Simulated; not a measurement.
# Na3RhN6O12: checks on the settings of a gradient run, part 2 of 2

Aim: follow the field gradients at the nuclei of Na3RhN6O12 through further changes. The cell is a structure deposited in the COD. Its positions were relaxed in an earlier run. Planned: a check of dr2_threshold; a check of dr2_threshold with symmetry.

DFT, PBE, plane-wave PAW, default files, scalar-relativistic, as far as a step names no other. Earlier steps stand in the parts before.

## 3. Trying other settings (scf.convergence.dr2_threshold = 0.0001, crystal.symmetry = detect: false)

input.yaml reads:

```yaml
crystal:
  lattice:
    - [3.9800636467, 2.2978908178, 4.939716607]
    - [-3.9800636467, 2.2978908178, 4.939716607]
    - [0.0, -4.5957816357, 4.939716607]
  atoms:
    - { symbol: Na, position: [0.5, 0.5, 0.5] }
    - { symbol: Na, position: [0.2663360713, 0.2663360713, 0.2663360713] }
    - { symbol: Na, position: [0.7336639287, 0.7336639287, 0.7336639287] }
    - { symbol: Rh, position: [0.0, 0.0, 0.0] }
    - { symbol: "N", position: [0.2032697151, 0.2032697151, 0.8247834296] }
    - { symbol: "N", position: [0.8247834296, 0.2032697151, 0.2032697151] }
    - { symbol: "N", position: [0.2032697151, 0.8247834296, 0.2032697151] }
    - { symbol: "N", position: [0.7967302849, 0.7967302849, 0.1752165704] }
    - { symbol: "N", position: [0.7967302849, 0.1752165704, 0.7967302849] }
    - { symbol: "N", position: [0.1752165704, 0.7967302849, 0.7967302849] }
    - { symbol: O, position: [0.2852078283, 0.2852078283, 0.9110710675] }
    - { symbol: O, position: [0.9110710675, 0.2852078283, 0.2852078283] }
    - { symbol: O, position: [0.2852078283, 0.9110710675, 0.2852078283] }
    - { symbol: O, position: [0.7147921717, 0.7147921717, 0.0889289325] }
    - { symbol: O, position: [0.7147921717, 0.0889289325, 0.7147921717] }
    - { symbol: O, position: [0.0889289325, 0.7147921717, 0.7147921717] }
    - { symbol: O, position: [0.243307943, 0.243307943, 0.6259189602] }
    - { symbol: O, position: [0.6259189602, 0.243307943, 0.243307943] }
    - { symbol: O, position: [0.243307943, 0.6259189602, 0.243307943] }
    - { symbol: O, position: [0.756692057, 0.756692057, 0.3740810398] }
    - { symbol: O, position: [0.756692057, 0.3740810398, 0.756692057] }
    - { symbol: O, position: [0.3740810398, 0.756692057, 0.756692057] }
  symmetry: { detect: false }
kpoints:
  mp_grid: { grid: [3, 3, 3] }
scf:
  occupations: { method: fermi_dirac, width: 0.02 }
  convergence: { dr2_threshold: 0.0001 }
hamiltonian:
  xc: pbe
  pseudopotentials: { kind: paw }
output:
  forces: true
  stress: true
  populations: true
  efg:
    quadrupole_moments_barn: { Na: 0.104, "N": 0.02044, O: -0.02558 }
    contact_densities: true
```

The run is started by

```sh
$ dft run input.yaml --threads 1 --pin off --max-ram 3072MiB --backend cpu --events-out ev --progress --plain --runs-dir out
```

The program printed:

```text
Warning: scf.convergence.dr2_threshold = 1e-4 eV is looser than this run's default, which is 1e-7 eV or tighter. The error in the forces grows as the threshold's square root, so leave the key out unless less accurate forces are enough
Warning: output.stress: scf.convergence.dr2_threshold = 1e-4 eV is looser than the 2.2e-9 eV advised for a printed stress (1e-10 eV for each atom of the cell: 22). What an SCF threshold leaves in a stress goes as its square root, and in the free energy as the threshold itself, and one threshold admits the most on a small cell: of the crystals measured, under no hybrid functional and no lock of the moments, on runs that ended without the residual-converged pass, on stresses that held no estimate of that error, the worst erred by over 100 MPa in a component at 1e-7 eV an atom and by under 5 at 1e-10. Set scf.convergence.dr2_threshold to 2.2e-9 eV or tighter. The threshold is an SCF's pass mark: one that does not reach it within its budget of iterations ends unconverged, or closes short of it on a stop that the run arms, and scf.convergence.dr2_threshold's page says what that costs each kind of run
Warning: RAYON_NUM_THREADS=1 ignored (pool sized by the plan → 1); use --threads N
Rh: output.efg is read without spin–orbit coupling, which moves field gradients at and beside such atoms by some per cent and up to a factor of two; PAW files take it under magnetization.noncollinear and magnetization.spin_orbit
Engine: dft, aarch64-unknown-linux-gnu
Pseudopotentials: kind: paw
Pseudopotential: Na, paw, valence charge 9, recommended cutoff 420 eV (normal), Na.paw
Pseudopotential: Rh, paw, valence charge 17, recommended cutoff 420 eV (normal), Rh.paw
Pseudopotential: N, paw, valence charge 5, recommended cutoff 420 eV (normal), N.paw
Pseudopotential: O, paw, valence charge 6, recommended cutoff 420 eV (normal), O.paw
Functional definition: PBE
  parameter kappa = 0.804
  parameter beta = 0.06672455060314922
  exchange = pbe_x(kappa = kappa, mu = beta*pi^2/3)
  correlation = pbe_c(beta = beta)
Crystal: 22 atoms, lattice volume = 271.065 Å³
Basis set: ecut = 420 eV, 5261 PW (Γ), exchange–correlation on 96×96×96 points (8 copies of the dense FFT grid, shifted against one another)
Bands: 95, of which v1, the nominal top of the filled ones, is band 73 counted from 1 (72 counted from 0)
Symmetry: 1 space group operations
k-points: 14 of 27 (time reversal used)
Non-local potential: Na, projectors of the file, l = 0: 3, l = 1: 2, l = 2: 1
Non-local potential: Rh, projectors of the file, l = 0: 3, l = 1: 2, l = 2: 2, l = 3: 1
Non-local potential: N, projectors of the file, l = 0: 2, l = 1: 2, l = 2: 1
Non-local potential: O, projectors of the file, l = 0: 2, l = 1: 2, l = 2: 1
PAW form: soft (Blöchl's): semilocal exchange-correlation on the pseudo side does not see the compensation charge
PAW one-centre angular grid: Na, 110 points (default); XC on 64 Gauss nodes
PAW one-centre angular grid: Rh, 590 points (default); XC on 64 Gauss nodes
PAW one-centre angular grid: N, 110 points (default); XC on 64 Gauss nodes
PAW one-centre angular grid: O, 110 points (default); XC on 64 Gauss nodes
Initial density: superposition of atomic densities (neutral atoms: chi_scale 0, normalization atom), corrected by the library's trained network
Initial wavefunctions: pseudopotential atomic-orbital guess
Functional: x = pbe(κ = 0.804, μ = 0.2195149727645171), c = pbe(β = 0.06672455060314922)
SCF iter   1: F=—  HF=-19961.606521 eV  |F-HF|=—  |Δ(HF+E_count)|=         —  Δρ=6.48e-3  dr2=6.17e-2  ethr=1.77e-3  ⟨swp⟩=6.3  Hψ=5346  notcnv=0  defer=58
preconditioner: auto → Resta (q_TF=auto, 2.461 Å⁻¹)  ε∞=3.2  [insulator: Δε(μ)=2.692 eV  Ē_g=17.660 eV  σ=0.020 eV  W_gap=1.00  n_scr=68 (ndim 8)  ℏωp=25.9 eV  f_vac=0.160  D(μ)=0.00/eV (n_scr^D=0)  ε∞_Penn≈3.2]
SCF iter   2: F=—  HF=-19961.607393 eV  |F-HF|=—  |Δ(HF+E_count)|=   8.72e-4  Δρ=3.83e-3  dr2=3.48e-2  ethr=4.23e-5  ⟨swp⟩=3.0  Hψ=2646  notcnv=0  defer=196
SCF iter   3: F=—  HF=-19961.605626 eV  |F-HF|=—  |Δ(HF+E_count)|=   1.77e-3  Δρ=2.10e-3  dr2=8.48e-3  ethr=2.39e-5  ⟨swp⟩=2.0  Hψ=2212  notcnv=0  defer=196
SCF iter   4: F=—  HF=-19961.605962 eV  |F-HF|=—  |Δ(HF+E_count)|=   3.36e-4  Δρ=9.85e-4  dr2=2.18e-3  ethr=5.81e-6  ⟨swp⟩=2.7  Hψ=1859  notcnv=0  defer=196
SCF iter   5: F=—  HF=-19961.605925 eV  |F-HF|=—  |Δ(HF+E_count)|=   3.67e-5  Δρ=2.37e-4  dr2=2.26e-4  ethr=1.49e-6  ⟨swp⟩=2.0  Hψ=1665  notcnv=0  defer=196
SCF iter   6: F=-19961.605892 eV  HF=-19961.605959 eV  |F-HF|=6.63e-5  |Δ(HF+E_count)|=   3.32e-5  Δρ=1.79e-4  dr2=9.28e-5  ethr=6.85e-8  ⟨swp⟩=12.4  Hψ=6622  notcnv=0
SCF 1 converged in 6 iterations: F = -19961.605892 eV  dr2 = 9.28e-5
SCF converged after 6 iterations
Free energy (F): -19961.605892 eV
Harris-Foulkes:  -19961.605959 eV  (|F-HF|=6.63e-5)
Internal energy: -19961.605892 eV  (E = F + TS)
E sigma→0 (E₀):  -19961.605892 eV
Fermi energy:    4.392106 eV
--- Per-component energies (eV) ---
  E_band       = -1622.544572
  E_kinetic    = 3806.656419
  E_local      = -14184.038666  (includes V_loc(G=0)·N_el)
  E_nonlocal   = 1554.773988
  E_hartree    = 5060.830881
  E_xc         = -1566.258430
  E_vxc        = -1991.465060  (∫ρ·V_xc dr)
  E_paw        = -7033.860364  (= ΣΔE_a)
  E_vpaw       = -930.270727  (= ΣTr[D̂ρ^β])
  E_aug_tail   = 0.031182  (compensation charges beyond the density's cutoff)
  E_ewald      = -7599.740901
  E_smearing   = -0.000000  (= −TS)
  E_closure    = 0.000000  (closes the sum)
  Σ components = -19961.605892   (vs F -19961.605892, Δ=0.00e0)
--- Forces (eV/Å), atoms counted from 1 ---
  atom   1  Na    -0.00000041     0.00000433     0.00000764
  atom   2  Na    -0.00000054    -0.00000153    -0.00509918
  atom   3  Na     0.00000138    -0.00000526     0.00509676
  atom   4  Rh     0.00000059    -0.00001818    -0.00001420
  atom   5  N     -0.00000025     0.00141899    -0.00154270
  atom   6  N     -0.00129600    -0.00074581    -0.00150183
  atom   7  N      0.00128276    -0.00073909    -0.00151195
  atom   8  N      0.00000006    -0.00148617     0.00150853
  atom   9  N     -0.00127483     0.00073862     0.00150433
  atom  10  N      0.00129098     0.00074752     0.00149729
  atom  11  O     -0.00000037    -0.00147814     0.00198988
  atom  12  O      0.00127644     0.00073707     0.00198544
  atom  13  O     -0.00127374     0.00073502     0.00197713
  atom  14  O      0.00000005     0.00145943    -0.00195837
  atom  15  O      0.00126867    -0.00073175    -0.00195223
  atom  16  O     -0.00127048    -0.00073350    -0.00196118
  atom  17  O      0.00000056    -0.00561583     0.00410623
  atom  18  O      0.00486208     0.00280754     0.00410830
  atom  19  O     -0.00486714     0.00281056     0.00411677
  atom  20  O     -0.00000007     0.00563678    -0.00413974
  atom  21  O      0.00487716    -0.00281630    -0.00412884
  atom  22  O     -0.00487404    -0.00281341    -0.00412304
  max |Σ_I F_I| component: 8.91e-5 eV/Å
--- Stress (GPa, compression-positive) ---
        1.924078       0.000004       0.000016
        0.000004       1.924087       0.000016
        0.000016       0.000016       1.899521
  P = ⅓ Tr σ = 1.9159 GPa (19.159 kbar)
--- PAW observables at the nuclei: V_zz in 10²¹ V/m², potentials from the cell's mean, atoms counted from 1 ---
  atom   1  Na V_zz =    -0.292317   η = 0.0000   by run symmetry: not_imposed   C_q = -0.7351 MHz
            electrostatic potential = -976.787230 V   contact ρ = 5903.972612 e/Å³
  atom   2  Na V_zz =    -0.821651   η = 0.0000   by run symmetry: not_imposed   C_q = -2.0662 MHz
            electrostatic potential = -976.859887 V   contact ρ = 5903.942895 e/Å³
  atom   3  Na V_zz =    -0.821651   η = 0.0000   by run symmetry: not_imposed   C_q = -2.0662 MHz
            electrostatic potential = -976.859879 V   contact ρ = 5903.942885 e/Å³
  atom   4  Rh V_zz =    -0.671617   η = 0.0004   by run symmetry: not_imposed
            electrostatic potential = -7008.959558 V   contact ρ = 789874.512599 e/Å³
  atom   5  N  V_zz =    -6.493167   η = 0.0277   by run symmetry: not_imposed   C_q = -3.2092 MHz
            electrostatic potential = -504.925210 V   contact ρ = 1415.577102 e/Å³
  atom   6  N  V_zz =    -6.493178   η = 0.0277   by run symmetry: not_imposed   C_q = -3.2092 MHz
            electrostatic potential = -504.925772 V   contact ρ = 1415.577218 e/Å³
  atom   7  N  V_zz =    -6.493192   η = 0.0277   by run symmetry: not_imposed   C_q = -3.2092 MHz
            electrostatic potential = -504.925657 V   contact ρ = 1415.577196 e/Å³
  atom   8  N  V_zz =    -6.493240   η = 0.0277   by run symmetry: not_imposed   C_q = -3.2092 MHz
            electrostatic potential = -504.925797 V   contact ρ = 1415.577233 e/Å³
  atom   9  N  V_zz =    -6.493214   η = 0.0277   by run symmetry: not_imposed   C_q = -3.2092 MHz
            electrostatic potential = -504.925651 V   contact ρ = 1415.577200 e/Å³
  atom  10  N  V_zz =    -6.493203   η = 0.0277   by run symmetry: not_imposed   C_q = -3.2092 MHz
            electrostatic potential = -504.925788 V   contact ρ = 1415.577226 e/Å³
  atom  11  O  V_zz =   -19.529668   η = 0.6421   by run symmetry: not_imposed   C_q = +12.0795 MHz
            electrostatic potential = -617.316687 V   contact ρ = 2159.900979 e/Å³
  atom  12  O  V_zz =   -19.529809   η = 0.6421   by run symmetry: not_imposed   C_q = +12.0796 MHz
            electrostatic potential = -617.316687 V   contact ρ = 2159.901027 e/Å³
  atom  13  O  V_zz =   -19.529786   η = 0.6421   by run symmetry: not_imposed   C_q = +12.0796 MHz
            electrostatic potential = -617.316738 V   contact ρ = 2159.901029 e/Å³
  atom  14  O  V_zz =   -19.529840   η = 0.6421   by run symmetry: not_imposed   C_q = +12.0796 MHz
            electrostatic potential = -617.316822 V   contact ρ = 2159.901061 e/Å³
  atom  15  O  V_zz =   -19.529826   η = 0.6421   by run symmetry: not_imposed   C_q = +12.0796 MHz
            electrostatic potential = -617.316754 V   contact ρ = 2159.901056 e/Å³
  atom  16  O  V_zz =   -19.529851   η = 0.6421   by run symmetry: not_imposed   C_q = +12.0796 MHz
            electrostatic potential = -617.316720 V   contact ρ = 2159.901056 e/Å³
  atom  17  O  V_zz =   -19.534188   η = 0.7337   by run symmetry: not_imposed   C_q = +12.0823 MHz
            electrostatic potential = -617.407504 V   contact ρ = 2159.452188 e/Å³
  atom  18  O  V_zz =   -19.534332   η = 0.7336   by run symmetry: not_imposed   C_q = +12.0824 MHz
            electrostatic potential = -617.407434 V   contact ρ = 2159.452206 e/Å³
  atom  19  O  V_zz =   -19.534307   η = 0.7336   by run symmetry: not_imposed   C_q = +12.0824 MHz
            electrostatic potential = -617.407497 V   contact ρ = 2159.452212 e/Å³
  atom  20  O  V_zz =   -19.534351   η = 0.7336   by run symmetry: not_imposed   C_q = +12.0824 MHz
            electrostatic potential = -617.407611 V   contact ρ = 2159.452256 e/Å³
  atom  21  O  V_zz =   -19.534300   η = 0.7336   by run symmetry: not_imposed   C_q = +12.0824 MHz
            electrostatic potential = -617.407634 V   contact ρ = 2159.452236 e/Å³
  atom  22  O  V_zz =   -19.534335   η = 0.7336   by run symmetry: not_imposed   C_q = +12.0824 MHz
            electrostatic potential = -617.407569 V   contact ρ = 2159.452234 e/Å³
--- Band table (eV; the first three rows and the last of 14) ---
  k-point 0: bands = ["-75.0561", "-46.1814", "-46.1814", "-46.1529", "-42.9908", "-42.9908", "-42.8920", "-21.5892", "-21.4367", "-21.4367", "-21.3493", "-21.3493", "-21.3478", "-18.1766", "-18.1680", "-18.1538", "-18.1538", "-18.1532", "-18.1532", "-18.0681", "-18.0681", "-18.0561", "-17.0582", "-16.9557", "-16.9557", "-16.9166", "-16.8996", "-16.8996", "-7.8581", "-7.1425", "-7.1425", "-7.0969", "-6.9666", "-6.9666", "-4.9712", "-4.2258", "-4.2257", "-4.0416", "-4.0416", "-4.0039", "-4.0039", "-3.9661", "-3.9583", "-3.8070", "-3.7322", "-3.6711", "-3.6711", "-3.6359", "-3.6359", "-2.9902", "-2.9902", "-2.8128", "0.7326", "0.7327", "0.7821", "1.1045", "1.1501", "1.1501", "1.3111", "1.3111", "1.5287", "1.5295", "1.5295", "1.6170", "1.8342", "2.1080", "2.1080", "2.3628", "2.3628", "2.4696", "2.6885", "2.6885", "2.7943", "5.9137", "5.9137", "6.1364", "6.2421", "6.2421", "6.5001", "6.6265", "6.6265", "9.6455", "11.4812", "12.0438", "12.5839", "12.7408", "12.7408", "12.9348", "13.9499", "13.9499", "13.9736", "13.9736", "14.3596", "14.3596", "14.6589"]
  k-point 1: bands = ["-75.0561", "-46.1814", "-46.1814", "-46.1529", "-42.9908", "-42.9908", "-42.8920", "-21.5662", "-21.4581", "-21.4156", "-21.3713", "-21.3625", "-21.3449", "-18.1713", "-18.1583", "-18.1542", "-18.1527", "-18.1255", "-18.1234", "-18.0685", "-18.0680", "-18.0588", "-17.0647", "-16.9921", "-16.9482", "-16.9354", "-16.9128", "-16.9056", "-7.7107", "-7.2471", "-7.2202", "-7.1602", "-6.9266", "-6.8771", "-4.8809", "-4.2651", "-4.2315", "-4.1773", "-4.0295", "-4.0059", "-4.0005", "-3.9572", "-3.9417", "-3.8312", "-3.7287", "-3.6999", "-3.6674", "-3.6169", "-3.4841", "-3.0988", "-2.9771", "-2.8893", "0.8204", "0.8465", "0.8580", "1.0025", "1.0543", "1.1387", "1.2494", "1.3020", "1.4797", "1.5527", "1.6720", "1.6792", "1.7940", "2.0739", "2.1481", "2.3146", "2.3652", "2.3837", "2.5239", "2.8276", "3.0054", "5.7804", "5.9133", "6.0513", "6.2952", "6.3296", "6.4061", "6.5636", "6.5848", "10.1482", "11.2235", "12.1921", "12.3921", "12.6193", "12.6300", "13.1213", "13.2475", "13.6411", "13.8614", "14.0588", "14.4805", "14.4826", "14.7502"]
  k-point 2: bands = ["-75.0561", "-46.1814", "-46.1814", "-46.1529", "-42.9908", "-42.9908", "-42.8920", "-21.5662", "-21.4581", "-21.4156", "-21.3713", "-21.3625", "-21.3449", "-18.1713", "-18.1583", "-18.1542", "-18.1527", "-18.1255", "-18.1234", "-18.0685", "-18.0680", "-18.0588", "-17.0647", "-16.9921", "-16.9481", "-16.9354", "-16.9128", "-16.9056", "-7.7107", "-7.2472", "-7.2202", "-7.1603", "-6.9266", "-6.8771", "-4.8809", "-4.2651", "-4.2315", "-4.1773", "-4.0295", "-4.0059", "-4.0005", "-3.9572", "-3.9417", "-3.8312", "-3.7287", "-3.6999", "-3.6674", "-3.6169", "-3.4841", "-3.0988", "-2.9771", "-2.8893", "0.8204", "0.8465", "0.8580", "1.0025", "1.0543", "1.1387", "1.2494", "1.3020", "1.4797", "1.5527", "1.6720", "1.6792", "1.7940", "2.0739", "2.1481", "2.3145", "2.3652", "2.3837", "2.5239", "2.8276", "3.0055", "5.7804", "5.9132", "6.0513", "6.2952", "6.3296", "6.4061", "6.5636", "6.5848", "10.1482", "11.2235", "12.1921", "12.3921", "12.6193", "12.6300", "13.1213", "13.2475", "13.6411", "13.8614", "14.0588", "14.4805", "14.4826", "14.7502"]
  k-point 13: bands = ["-75.0561", "-46.1814", "-46.1814", "-46.1529", "-42.9908", "-42.9908", "-42.8920", "-21.5215", "-21.4453", "-21.4211", "-21.4104", "-21.3744", "-21.3636", "-18.1295", "-18.1271", "-18.1271", "-18.1260", "-18.1192", "-18.1129", "-18.0683", "-18.0680", "-18.0649", "-17.0919", "-17.0052", "-16.9784", "-16.9728", "-16.9282", "-16.9264", "-7.5528", "-7.3706", "-7.2362", "-7.0248", "-6.9714", "-6.8819", "-4.7503", "-4.3386", "-4.3072", "-4.2572", "-4.1942", "-4.1105", "-4.0407", "-3.9246", "-3.9191", "-3.6862", "-3.6786", "-3.6389", "-3.5565", "-3.4578", "-3.4150", "-3.1714", "-3.1343", "-3.0637", "0.7658", "0.8078", "0.9380", "0.9740", "1.0927", "1.1027", "1.1370", "1.3576", "1.4769", "1.5323", "1.5858", "1.6043", "2.0048", "2.1611", "2.2310", "2.3068", "2.3966", "2.4416", "2.4706", "2.8834", "3.0390", "5.7361", "5.8275", "6.0297", "6.1544", "6.2973", "6.4642", "6.5510", "6.6907", "10.9432", "11.1223", "11.8941", "12.1175", "12.1733", "12.6937", "13.1498", "13.2519", "13.2955", "13.6946", "14.0944", "14.1542", "14.5569", "14.6938"]
--- Löwdin populations: 22 sites ---
  site symbol       q [e]
     0     Na      8.3222
     1     Na      8.2570
     2     Na      8.2570
     3     Rh     16.2377
     4      N      4.6021
     5      N      4.6021
     6      N      4.6021
     7      N      4.6021
     8      N      4.6021
     9      N      4.6021
    10      O      6.3318
    11      O      6.3318
    12      O      6.3318
    13      O      6.3318
    14      O      6.3318
    15      O      6.3318
    16      O      6.3721
    17      O      6.3721
    18      O      6.3721
    19      O      6.3721
    20      O      6.3721
    21      O      6.3721
  spilling = 0.007469 (of n_electrons = 146.000000)
```

Wall time 63 s (1 thread of Arm Neoverse V1, shared host); peak memory 0.64 GiB.

The run ends with gap on the mesh 2.70 eV, largest force 0.007 eV/Å, pressure 1.9 GPa.

Against step 1 (V_zz in 10²¹ V/m²):

```csv
site,atoms,"V_zz, PBE relaxed","V_zz, new settings","η, PBE relaxed","η, new settings"
Na1,1,-0.29,-0.29,0.00,0.00
Na2,"2, 3",-0.82,-0.82,0.00,0.00
Rh,4,-0.66,-0.67,0.00,0.00
N,"5, 6, 7, …",-6.49,-6.49,0.03,0.03
O11,"11, 12, 13, …",-19.52,-19.53,0.64,0.64
O17,"17, 18, 19, …",-19.54,-19.53,0.73,0.73
```

The sizes of the gradients above 0.15 moved by 0.1 % in the median, 1.5 % at the site that moves most (small gradients counted from 0.15; Rh, -0.662 to -0.672). The free energy stayed within 0.1 meV/atom. These settings are under the usual standard, though here the error is small.

## 4. Summary of results

The summary covers parts 1 to 2.

| quantity | value |
| --- | --- |
| state (step 1) | gap on the mesh 2.70 eV, largest force 0.010 eV/Å, pressure 1.9 GPa |
| V_zz by site, step 1 (10²¹ V/m²) | Na1 -0.29, Na2 -0.82, Rh -0.66, N -6.49, O11 -19.52, O17 -19.54 |
| largest C_Q in size, step 1 | 12.1 MHz, ¹⁷O at O17 |
| step 2 (scf.convergence.dr2_threshold = 1e-06) against step 1 | 0.0 % in the median, 0.5 % at the site that moves most (small gradients counted from 0.15; Rh, -0.662 to -0.659) |
| step 3 (scf.convergence.dr2_threshold = 0.0001, crystal.symmetry = detect: false) against step 1 | 0.1 % in the median, 1.5 % at the site that moves most (small gradients counted from 0.15; Rh, -0.662 to -0.672); coarse settings |

Site O17 (1 N at 1.24 Å; also 2 Na at 2.34–2.60 Å, 1 Rh at 2.89 Å) carries the largest gradient. In separate tests V_zz from these PAW files lay typically within 2 to 3 % of all-electron values, with misses above 10 % on Rh. The program warns that gradients near heavy atoms lack spin–orbit coupling.

The gaps are Kohn-Sham values of a semilocal functional, not quasiparticle or optical gaps. Such gaps usually fall short of the measured ones.
